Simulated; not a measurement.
NaFeO2:

```
Fe Na O
1.0
     1.50900    0.87122    5.33705
    -1.50900    0.87122    5.33705
     0.00000   -1.74245    5.33705
Fe Na O
1 1 2
Direct
  0.50000 0.50000 0.50000
  0.00000 0.00000 0.00000
  0.23486 0.23486 0.23486
  0.76514 0.76514 0.76514
```

The cell is a database's computed one.

- Program: an electronic-structure code
- Task: relaxation of cell and atoms
- Functional: BLYP
- Potentials or basis: built-in PAW
- Cutoff: 420 eV (not typed: the program's choice for these potentials)
- k mesh: 10 × 10 × 10
- Occupations: fermi-dirac, width 0.05 eV
- Spin: collinear spin, ferromagnetic start
- Starting moments: [3.0, 0.0, 0.0, 0.0] μB

At the start: volume 10.52 Å³/atom.

Task: How do energy, volume and symmetry change on relaxing?

Result: It ends after 9 steps and the volume is 11.26 Å³/atom (+6.9 %); space group R-3m (No. 166, to 0.05 Å); moment 4.91 μB per cell.

Step by step:
```csv
step,energy change (eV),largest force (eV/Å),volume (Å³)
1,0.0000,0.3131,42.10
2,-0.0489,0.1577,43.53
3,-0.0586,0.0127,44.74
4,-0.0585,0.0026,44.78
5,-0.0585,0.0006,44.78
6,-0.0743,0.0003,44.78
7,-0.0738,0.0002,45.00
8,-0.0737,0.0003,45.02
9,-0.0747,0.0003,45.02
```

Final structure:
```cif
data_structure
_symmetry_space_group_name_H-M 'P 1'
_symmetry_Int_Tables_number 1
_cell_length_a 5.7386
_cell_length_b 5.7386
_cell_length_c 5.7386
_cell_angle_alpha 31.208
_cell_angle_beta 31.208
_cell_angle_gamma 31.208
_cell_volume 45.02
loop_
_atom_site_label
_atom_site_type_symbol
_atom_site_fract_x
_atom_site_fract_y
_atom_site_fract_z
_atom_site_occupancy
Fe1 Fe 0.50000 0.50000 0.50000 1
Na1 Na 0.00000 0.00000 0.00000 1
O1 O 0.23449 0.23449 0.23449 1
O2 O 0.76551 0.76551 0.76551 1
```

Caveat: the plane-wave basis is chosen anew once the cell has moved, so the energies of steps on either side of that aren't comparable; the pressure holds a Pulay correction of +0.7 GPa for the finite cutoff; a cell with one magnetic atom can't hold antiferromagnetic order, which such compounds often take; the PAW data sets come from PBE, with cores solved anew for the run's functional, which leaves a small shift of forces and pressure.

Timing: the BLYP cell relaxation behind this (4 atoms in its input) took 61 s (wall time) on 2 threads of Intel Xeon Platinum 8259CL (Skylake/Cascade Lake), with a peak memory of 0.56 GiB. Command: `dft run input.yaml --threads 2 --pin off --max-ram 5632MiB --backend cpu --events-out ev --progress --plain --runs-dir out`. The host was shared, so the time is rough. The program was a development build.
